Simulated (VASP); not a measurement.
Wanted: the native input for a VASP 6.6.1 run.

* Task: relaxation of cell and atoms
* Functional: PBE
* Potentials or basis: VASP PAW PBE potentials, release 64 (Ti_sv, Si)
* Cutoff: 520 eV
* k mesh: 8 × 8 × 8
* Occupations: gaussian, width 0.1 eV
* Spin: no spin polarisation
* Further INCAR settings: ALGO = Normal; EDIFF = 1e-07; IBRION = 2; POTIM = 0.3; EDIFFG = -0.005; NSW = 60; ISIF = 3

The structure of TiSi2 lies in POSCAR:

```
TiSi2                                   
1.0
    0.0000000000      4.1390048330      4.2787587587
    2.4024263029      0.0000000000      4.2787587587
    2.4024263029      4.1390048330      0.0000000000
  Ti              Si            
     2     4
Direct
     0.7500000000000000    0.7500000000000000    0.7500000000000000
     0.5000000000000000    0.5000000000000000    0.5000000000000000
     0.0868740788607890    0.4131259211392111    0.0868740788607890
     0.4131259211392111    0.0868740788607890    0.4131259211392111
     0.1631259211392110    0.8368740788607890    0.1631259211392110
     0.8368740788607890    0.1631259211392110    0.8368740788607890
```

One way to write it, as run:

INCAR

```
SYSTEM = TiSi2
PREC = Accurate
ENCUT = 520
EDIFF = 1E-7
ISMEAR = 0
SIGMA = 0.1
LREAL = .False.
LASPH = .True.
NELM = 120
ALGO = Normal
ISIF = 3
LWAVE = .False.
LCHARG = .False.
GGA = PE
IBRION = 2
NSW = 60
EDIFFG = -0.005
POTIM = 0.3
```

KPOINTS

```
Automatic mesh
0
Gamma
  8 8 8
  0 0 0
```

Potentials or basis: VASP PAW PBE potentials, release 64 (Ti_sv, Si).

The run is started by

```sh
$ cat potpaw_PBE.64/Ti_sv/POTCAR potpaw_PBE.64/Si/POTCAR > POTCAR
$ mpirun -np 1 vasp_std > vasp.out
```

Results of the run:

| Quantity | Value |
| --- | --- |
| Pressure after relaxing | 0.0 GPa |
| Band gap on the k mesh | none (metal or under the smearing width) |

Caveat: the relaxation stopped at its first step, so nothing moved.

Run time: 100 s on 1 thread of Intel(R) Xeon(R) 6975P-C (Granite Rapids), with other jobs on the host, peak memory 0.34 GiB.
